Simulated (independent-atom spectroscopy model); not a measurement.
Electron backscattering and penetration of Mn₂AlB₂

Material: Mn₂AlB₂, density 5.648 g/cm³ (from a cell in the Crystallography Open Database). Monte Carlo simulation with 6000 electron tracks, free-atom Dirac elastic cross sections and the Joy-Luo stopping power; no straggling, secondaries or channelling.

Beam tilt 0° from the normal.

| beam (keV) | backscatter coefficient | mean exit energy / beam energy | depth holding 99 % of tracks (nm) | median deposition depth (nm) | radius holding 90 % of exits (nm) |
| --- | --- | --- | --- | --- | --- |
| 10 | 0.23 | 0.64 | 500 | 170 | 290 |
| 15 | 0.22 | 0.65 | 1000 | 340 | 590 |
| 30 | 0.22 | 0.65 | 3300 | 1100 | 1900 |

Run: 1.6 s of CPU time on 1 thread of Intel(R) Xeon(R) Processor @ 2.60GHz (shared host), peak memory 0.87 GiB.
